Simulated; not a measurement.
# How far is PAW off for Rb?

```yaml
crystal:
  lattice:
    - [-2.86923, 2.95116, 2.73085]
    - [2.95116, -2.86923, 2.73085]
    - [2.95787, 2.95787, -2.64221]
  atoms:
    - { symbol: Rb, position: [0.00000, 0.00000, 0.00000] }
```

Structure from Materials Project entry mp-639755 (possibly hypothetical), not relaxed further. The listed cell was then made from it by scaling, straining or moving an atom.

All numbers are computed: DFT, r2SCAN, PAW with the program's default frozen-core files, scalar-relativistic; DFT, r2SCAN, all-electron PAW with datasets made for the crystal, scalar-relativistic; DFT, r2SCAN, all-electron LAPW, scalar-relativistic.

For PAW: a Γ-centred 10×10×10 k mesh, Fermi–Dirac smearing of 0.08 eV, cutoff 500 eV, no spin polarisation; the PAW files were made with PBE, and the program remakes their frozen cores for this functional. The crystal-made all-electron datasets (AE datasets) take a cutoff of 180 eV at this cell. LAPW targets a basis error of 0.5 meV/atom. The runs share mesh, smearing and spin set-up. Plane-wave (PAW) pressures include the program's estimate of the Pulay term.

Stress and pressure are positive in compression.

The change that made this cell: equal xy, yz and zx engineering shear strains of +3 %.

```
       quantity    PAW  AE datasets   LAPW
 pressure (GPa)  -0.01        -0.01   0.00
stress xx (GPa)  -0.02        -0.02  -0.02
stress zz (GPa)   0.03         0.03   0.03
stress xy (GPa)  -0.06        -0.06  -0.06
```

PAW's pressure differs from the LAPW value by about 0.01 GPa or less.

Cost: 3 timed runs behind this took 13 to 35 s of wall time each, on one thread (processor not recorded). The program was a development build.
